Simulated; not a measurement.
A plane-wave DFT run (scalar-relativistic PAW potentials unless the input names others): input and command.

```yaml
crystal:
  lattice:
    - [3.9633322411, 0.0, 0.0]
    - [0.0, 2.8579801975, 2.8741509158]
    - [0.0, -2.8579801975, 2.8741509158]
  atoms:
    - { symbol: Ba, position: [0.0, 0.008264918, 0.008264918] }
    - { symbol: Ti, position: [0.5, 0.5238207081, 0.5238207081] }
    - { symbol: O, position: [0.0, 0.4901968677, 0.4901968677] }
    - { symbol: O, position: [0.5, 0.493930145, 0.9800073612] }
    - { symbol: O, position: [0.5, 0.9800073612, 0.493930145] }
basis:
  ecutwfc: 500
  ecutrho_ratio: 2
kpoints:
  mp_grid: { grid: [8, 8, 8] }
hamiltonian:
  xc: r2scan
scf:
  occupations: { method: gaussian, width: 0.02 }
  max_iter: 50
output:
  forces: true
  eigenvalues: true
  stress: true
```

```bash
dft run input.yaml --threads 1 --pin off --max-ram 2560MiB --backend cpu --events-out ev --progress --plain --runs-dir out
```

Abridged log:
```
Warning: basis.ecutrho_ratio = 2 (ecutrho = 1000 eV) is below the records' recommended 2000 eV
Basis set: ecut = 500 eV, 1679 PW (Γ), exchange–correlation on 120×120×120 points (64 copies of the dense FFT grid, shifted against one another)
Bands: 25, of which v1, the nominal top of the filled ones, is band 20 counted from 1 (19 counted from 0)
Symmetry: 4 space group operations
k-points: 105 of 512 (time reversal used)
SCF iter   1: F=—  HF=-10183.736932 eV  |F-HF|=—  |Δ(HF+E_count)|=         —  Δρ=2.08e-2  dr2=3.56e-1  dr2_τ=2.45e-1  ethr=1.77e-3  ⟨swp⟩=6.3  Hψ=13458  notcnv=0
SCF iter   2: F=—  HF=-10183.839438 eV  |F-HF|=—  |Δ(HF+E_count)|=   1.03e-1  Δρ=1.09e-2  dr2=4.79e-2  dr2_τ=2.30e-2  ethr=8.91e-4  ⟨swp⟩=3.5  Hψ=5908  notcnv=0  defer=105
SCF iter   3: F=—  HF=-10183.832521 eV  |F-HF|=—  |Δ(HF+E_count)|=   6.92e-3  Δρ=3.55e-3  dr2=5.38e-3  dr2_τ=9.83e-5  ethr=1.20e-4  ⟨swp⟩=2.0  Hψ=3891  notcnv=0
automatic band count: iteration 3 solves 24 bands in place of 25: the levels show a gap, and the empty bands left out lie too high to hold charge; the band table lists the bands solved (type scf.n_extra_bands for more)
SCF iter   4: F=—  HF=-10183.832008 eV  |F-HF|=—  |Δ(HF+E_count)|=   5.13e-4  Δρ=1.37e-3  dr2=8.22e-4  dr2_τ=1.20e-4  ethr=1.34e-5  ⟨swp⟩=2.0  Hψ=4583  notcnv=0
SCF iter   5: F=—  HF=-10183.831971 eV  |F-HF|=—  |Δ(HF+E_count)|=   3.72e-5  Δρ=3.15e-4  dr2=4.48e-5  dr2_τ=2.23e-6  ethr=2.05e-6  ⟨swp⟩=2.2  Hψ=3521  notcnv=0
SCF iter   6: F=—  HF=-10183.831983 eV  |F-HF|=—  |Δ(HF+E_count)|=   1.14e-5  Δρ=1.64e-4  dr2=1.48e-5  dr2_τ=2.53e-6  ethr=1.12e-7  ⟨swp⟩=2.0  Hψ=3983  notcnv=0
SCF iter   7: F=—  HF=-10183.831981 eV  |F-HF|=—  |Δ(HF+E_count)|=   1.70e-6  Δρ=4.68e-5  dr2=1.52e-6  dr2_τ=6.91e-8  ethr=3.71e-8  ⟨swp⟩=2.0  Hψ=3920  notcnv=0
SCF iter   8: F=—  HF=-10183.831981 eV  |F-HF|=—  |Δ(HF+E_count)|=   7.33e-8  Δρ=1.65e-5  dr2=2.02e-7  dr2_τ=1.07e-8  ethr=3.80e-9  ⟨swp⟩=2.4  Hψ=4059  notcnv=0
SCF iter   9: F=-10183.831981 eV  HF=-10183.831981 eV  |F-HF|=7.05e-9  |Δ(HF+E_count)|=   2.86e-8  Δρ=3.51e-6  dr2=8.45e-9  dr2_τ=2.49e-11  ethr=2.50e-10  ⟨swp⟩=4.0  Hψ=8186  notcnv=0
SCF 1 converged in 9 iterations: F = -10183.831981 eV  dr2 = 8.45e-9
SCF converged after 9 iterations
Free energy (F): -10183.831981 eV
Harris-Foulkes:  -10183.831981 eV  (|F-HF|=7.05e-9)
Internal energy: -10183.831981 eV  (E = F + TS)
E sigma→0 (E₀):  -10183.831981 eV
Fermi energy:    11.105732 eV
--- Forces (eV/Å), atoms counted from 1 ---
  atom   1  Ba     0.00000000     0.00000000     0.00524087
  atom   2  Ti     0.00000000     0.00000000     0.00144907
  atom   3  O      0.00000000     0.00000000    -0.00393166
  atom   4  O      0.00000000    -0.00059075    -0.00135410
  atom   5  O      0.00000000     0.00059075    -0.00135410
--- Stress (GPa, compression-positive) ---
        0.023699       0.000000       0.000000
        0.000000       0.011590       0.000000
        0.000000       0.000000       0.016721
  P = ⅓ Tr σ = 0.0173 GPa (0.173 kbar)
settings of this run that can trade accuracy for cost: basis.ecutrho_ratio < 4. Do not mix this run's numbers with those of runs without the same settings; the input reference describes each key
```

One setting here is unusual or wrong in general: a density cutoff too low for products of the waves, which reach up to 4 times the waves' cutoff (basis.ecutrho_ratio: not typed → 2). For this cell it did little harm to the result: the run converged in 9 SCF iterations with an energy at zero smearing 0.65 meV/atom above the reference's, pressure 0.02 GPa, largest force 0.005 eV/Å, gap on the mesh 2.66 eV. A reference run on usual settings, whose relaxation ended at this geometry, converged, and the end of its own relaxation has pressure 0.00 GPa, largest force 0.000 eV/Å, gap on the mesh 2.66 eV.

It took 32 s on 1 thread of Intel(R) Xeon(R) Platinum 8259CL CPU @ 2.50GHz (Skylake/Cascade Lake), on a shared host, peak memory 0.57 GiB.